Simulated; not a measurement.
Input for the program (plane-wave DFT, PAW):

```yaml
crystal:
  lattice:
    - [8.4486369609, 0.0, 0.0]
    - [-4.2243184805, 7.3167342355, 0.0]
    - [0.0, 0.0, 26.2999554614]
  atoms:
    - { symbol: Al, position: [0.2222222222, 0.1111111111, 0.3041830246] }
    - { symbol: Al, position: [0.2222222222, 0.4444444444, 0.3041830246] }
    - { symbol: Al, position: [0.2222222222, 0.7777777778, 0.3041830246] }
    - { symbol: Al, position: [0.5555555556, 0.1111111111, 0.3041830246] }
    - { symbol: Al, position: [0.5555555556, 0.4444444444, 0.3041830246] }
    - { symbol: Al, position: [0.5555555556, 0.7777777778, 0.3041830246] }
    - { symbol: Al, position: [0.8888888889, 0.1111111111, 0.3041830246] }
    - { symbol: Al, position: [0.8888888889, 0.4444444444, 0.3041830246] }
    - { symbol: Al, position: [0.8888888889, 0.7777777778, 0.3041830246] }
    - { symbol: Al, position: [0.4434374213, 0.2225122722, 0.3942879202] }
    - { symbol: Al, position: [0.4434367176, 0.5542622318, 0.3942977181] }
    - { symbol: Al, position: [0.4460415263, 0.8896852906, 0.3947739554] }
    - { symbol: Al, position: [0.7762316581, 0.2193574319, 0.3947684041] }
    - { symbol: Al, position: [0.776369034, 0.5548654124, 0.3941078658] }
    - { symbol: Al, position: [0.7762359189, 0.8902140096, 0.3947718934] }
    - { symbol: Al, position: [0.1125117812, 0.2229238683, 0.3952180402] }
    - { symbol: Al, position: [0.1103619236, 0.5544398744, 0.3943687863] }
    - { symbol: Al, position: [0.1103550657, 0.8892657008, 0.3943658616] }
    - { symbol: Al, position: [0.6648610924, 0.3323154655, 0.4833874887] }
    - { symbol: Al, position: [0.6648703764, 0.6659284421, 0.4834038427] }
    - { symbol: Al, position: [0.6639850423, -0.0013231852, 0.4856489129] }
    - { symbol: Al, position: [-0.0011113416, 0.3331250356, 0.4840105719] }
    - { symbol: Al, position: [-0.0019623754, 0.6657051244, 0.4840361269] }
    - { symbol: Al, position: [-0.0010802561, -0.000839855, 0.4840065346] }
    - { symbol: Al, position: [0.3381101342, 0.335713353, 0.4939979653] }
    - { symbol: Al, position: [0.3308938879, 0.6648393596, 0.4838455226] }
    - { symbol: Al, position: [0.3308912176, -0.0005866707, 0.4838477273] }
    - { symbol: C, position: [0.3211073547, 0.5107128064, 0.6645264473] }
    - { symbol: Si, position: [0.3990315435, 0.3659652051, 0.6312007898] }
    - { symbol: C, position: [0.6497289902, 0.4904112594, 0.6193729599] }
    - { symbol: C, position: [0.3193886564, 0.1429965367, 0.6645308351] }
    - { symbol: O, position: [0.2960005234, 0.3148211426, 0.5726793112] }
    - { symbol: H, position: [0.3809578468, 0.5494397696, 0.7027859217] }
    - { symbol: H, position: [0.1716085238, 0.4383387192, 0.6686551173] }
    - { symbol: H, position: [0.3617860605, 0.6364623012, 0.6428028392] }
    - { symbol: H, position: [0.6920089875, 0.4064781716, 0.5976670552] }
    - { symbol: H, position: [0.7239870502, 0.527339715, 0.6557534503] }
    - { symbol: H, position: [0.6930136002, 0.6167359399, 0.5976262005] }
    - { symbol: H, position: [0.3590555665, 0.0571315565, 0.642806762] }
    - { symbol: H, position: [0.3791816983, 0.1636707074, 0.7027872809] }
    - { symbol: H, position: [0.1698753393, 0.0669245671, 0.6686670562] }
    - { symbol: H, position: [0.1618388129, 0.2483369744, 0.5726873013] }
basis:
  ecutwfc: 420
kpoints:
  mp_grid: { grid: [3, 3, 1] }
hamiltonian:
  xc: pbe
  dispersion: d3bj
scf:
  occupations: { method: gaussian, width: 0.1 }
output:
  forces: true
  eigenvalues: true
  write_density: true
  volumetric_format: npy
efield:
  axis: 3
  dipole_correction: true
  ramp_width: 0.04
```

Launched with
```bash
dft run input.yaml --threads 4 --pin off --max-ram 10240MiB --backend cpu --events-out ev --progress --plain --runs-dir out
```

Theory: DFT PBE+D3(BJ), scalar-relativistic, plane waves, PAW.

Part of what the program printed, abridged (final results; tables in files aren't shown):

```
SCF 1 converged in 10 iterations: F = -16631.600389 eV  dr2 = 1.32e-8
SCF converged after 10 iterations
Free energy (F): -16631.600389 eV
Harris-Foulkes:  -16631.600389 eV  (|F-HF|=3.23e-8)
Internal energy: -16631.491162 eV  (E = F + TS)
E sigma→0 (E₀):  -16631.545775 eV
Entropy (-TS):   -0.109227 eV (-2.601 meV/atom)
Fermi energy:    0.567370 eV
Dipole field:    D = 0.054711 V/Å  (p = 0.491554 e·Å, saw-weighted, corrected)
Work function:   Φ+ = 2.3306 eV   Φ− = 3.7694 eV
Levels:          The Fermi level and band energies are counted from a zero that moves with the ramp; work functions are not
--- Per-component energies (eV) ---
  E_band       = -584.713010
  E_kinetic    = 1222.594935
  E_local      = -28458.893265  (includes V_loc(G=0)·N_el)
  E_nonlocal   = 455.120476
  E_hartree    = 13776.746638
  E_xc         = -1422.128043
  E_vxc        = -1198.185094  (∫ρ·V_xc dr)
  E_paw        = -13593.513039  (= ΣΔE_a)
  E_vpaw       = -165.655799  (= ΣTr[D̂ρ^β])
  E_aug_tail   = -0.010893  (compensation charges beyond the density's cutoff)
  E_efield     = 0.013447  (sawtooth field / dipole correction)
  E_vefield    = 6.822224  (∫n·V_field dr)
  E_ewald      = 11395.653446
  E_disp       = -7.074863  (pairwise vdW)
  E_smearing   = -0.109227  (= −TS)
--- Forces (eV/Å), atoms counted from 1 ---
  atom   1  Al    -0.00605943    -0.01721293    -0.01693077
  atom   2  Al    -0.01802479     0.00323503    -0.01658172
  atom   3  Al    -0.04089072    -0.02351715    -0.00855785
  atom   4  Al    -0.05133417     0.01853978     0.01249556
  atom   5  Al     0.02168925     0.01268643    -0.04363188
  atom   6  Al    -0.00947306    -0.05374637     0.01290521
  atom   7  Al     0.04781776     0.02784434     0.04437913
  atom   8  Al    -0.00094401     0.04156584    -0.00435021
  atom   9  Al     0.03539741    -0.02179929    -0.00443692
  atom  10  Al    -0.00908801     0.00198487    -0.00269049
  atom  11  Al    -0.00283463    -0.00886823    -0.00268313
  atom  12  Al     0.00054732     0.00031178    -0.00263744
  atom  13  Al     0.00051723    -0.00320786     0.00171179
  atom  14  Al     0.00043945     0.00022344    -0.00058794
  atom  15  Al    -0.00253815     0.00207787     0.00168490
  atom  16  Al     0.00673679     0.00389412    -0.00234350
  atom  17  Al     0.00244415     0.00162169    -0.00190767
  atom  18  Al     0.00264933     0.00130053    -0.00196939
  atom  19  Al     0.00179785     0.00268606     0.00590964
  atom  20  Al     0.00320144     0.00017008     0.00591192
  atom  21  Al     0.00357357     0.00207607    -0.00105659
  atom  22  Al     0.00846617    -0.00130732     0.00835503
  atom  23  Al     0.00049589     0.00026713     0.00168309
  atom  24  Al     0.00307092     0.00792530     0.00825815
  atom  25  Al    -0.01786489    -0.01027601     0.00776705
  atom  26  Al    -0.00072463    -0.00216714     0.00166330
  atom  27  Al    -0.00221772     0.00043563     0.00165847
  atom  28  C      0.00564690     0.01968078     0.01575618
  atom  29  Si    -0.00523376    -0.00306003     0.01554701
  atom  30  C      0.00296535     0.00171324    -0.00411752
  atom  31  C      0.01974021    -0.00520656     0.01581274
  atom  32  O      0.00051166     0.00035358     0.00000592
  atom  33  H     -0.00376699    -0.00072414    -0.01692239
  atom  34  H      0.00319606     0.00085499    -0.00137512
  atom  35  H     -0.00153923    -0.00169025     0.00332658
  atom  36  H     -0.00082038     0.00224298     0.00121877
  atom  37  H     -0.00393382    -0.00225903    -0.00062186
  atom  38  H      0.00159082    -0.00190091     0.00116960
  atom  39  H     -0.00230775    -0.00043421     0.00335304
  atom  40  H     -0.00261375    -0.00292598    -0.01701621
  atom  41  H      0.00238865     0.00235100    -0.00133674
  atom  42  H      0.00729851     0.00424447    -0.01875191
--- Band table (eV; the first three rows and the last of 5) ---
  k-point 0: bands = ["-22.3393", "-14.5833", "-13.7069", "-13.6365", "-10.4574", "-10.1974", "-8.6753", "-8.2713", "-7.5058", "-7.5019", "-7.4983", "-7.4837", "-7.4758", "-7.4164", "-7.2512", "-6.9417", "-6.8649", "-6.6159", "-6.4741", "-6.3884", "-6.1301", "-5.9469", "-5.9166", "-5.8721", "-5.8577", "-5.8570", "-5.8400", "-5.5066", "-5.4020", "-4.2546", "-3.9843", "-3.3857", "-3.3701", "-3.3625", "-3.3484", "-3.2957", "-3.2129", "-2.7982", "-2.2655", "-2.2521", "-2.2463", "-2.2194", "-2.1140", "-2.1007", "-1.1591", "-1.1421", "-0.4240", "-0.3906", "-0.3863", "-0.3712", "-0.3560", "-0.3531", "-0.3420", "-0.3332", "-0.3331", "-0.0655", "0.4508", "0.4851", "0.4861", "0.4987", "0.5641", "0.574 ...
  k-point 1: bands = ["-22.3393", "-14.5808", "-13.7114", "-13.6366", "-10.4505", "-9.8985", "-8.9952", "-8.5065", "-8.1797", "-8.0850", "-8.0006", "-7.3805", "-7.2638", "-6.9416", "-6.8410", "-6.6189", "-6.5296", "-6.4784", "-6.3850", "-6.3143", "-6.2849", "-6.1496", "-6.1128", "-5.6345", "-5.5037", "-5.3618", "-4.7873", "-4.6785", "-4.6222", "-4.5203", "-4.4848", "-4.2542", "-4.0288", "-3.9047", "-3.8578", "-3.7572", "-2.9484", "-2.9150", "-2.7932", "-2.5376", "-2.2768", "-2.2268", "-1.9520", "-1.9440", "-1.6754", "-1.4423", "-0.9385", "-0.9316", "-0.8771", "-0.8407", "-0.7581", "-0.6500", "-0.6010", "-0.0983", "-0.0919", "0.6019", "0.6215", "0.7215", "0.7409", "0.8015", "0.8989", "1.0086" ...
  k-point 2: bands = ["-22.3393", "-14.5819", "-13.7070", "-13.6391", "-10.4501", "-9.8985", "-8.9950", "-8.5078", "-8.1738", "-8.0927", "-8.0019", "-7.3946", "-7.2338", "-6.9535", "-6.8668", "-6.6129", "-6.5522", "-6.4575", "-6.3877", "-6.3028", "-6.2961", "-6.1356", "-6.1218", "-5.6215", "-5.4737", "-5.3808", "-4.7917", "-4.6713", "-4.6236", "-4.5198", "-4.4763", "-4.2753", "-4.0817", "-3.8723", "-3.7843", "-3.7794", "-2.9443", "-2.9202", "-2.8015", "-2.5391", "-2.2639", "-2.2380", "-1.9478", "-1.9445", "-1.6818", "-1.4429", "-0.9365", "-0.9308", "-0.8600", "-0.8521", "-0.7650", "-0.6415", "-0.6132", "-0.0981", "-0.0956", "0.6170", "0.6183", "0.7252", "0.7493", "0.8015", "0.9029", "0.9937" ...
  k-point 4: bands = ["-22.3393", "-14.5808", "-13.7114", "-13.6366", "-10.4505", "-9.8984", "-8.9952", "-8.5065", "-8.1797", "-8.0851", "-8.0007", "-7.3806", "-7.2634", "-6.9418", "-6.8410", "-6.6191", "-6.5296", "-6.4785", "-6.3847", "-6.3143", "-6.2849", "-6.1497", "-6.1128", "-5.6344", "-5.5035", "-5.3619", "-4.7874", "-4.6784", "-4.6224", "-4.5203", "-4.4848", "-4.2544", "-4.0295", "-3.9039", "-3.8575", "-3.7575", "-2.9484", "-2.9151", "-2.7932", "-2.5377", "-2.2767", "-2.2270", "-1.9520", "-1.9440", "-1.6755", "-1.4425", "-0.9384", "-0.9316", "-0.8768", "-0.8407", "-0.7581", "-0.6499", "-0.6010", "-0.0981", "-0.0922", "0.6022", "0.6213", "0.7214", "0.7407", "0.8016", "0.8988", "1.0083" ...
```

The calculation finished and met its thresholds.

The run took 26 s on 4 threads of Intel(R) Xeon(R) Platinum 8488C (Sapphire Rapids) (shared host), peak memory 3.3 GiB.

Spin polarisation was left out, and a magnetic state may lie lower.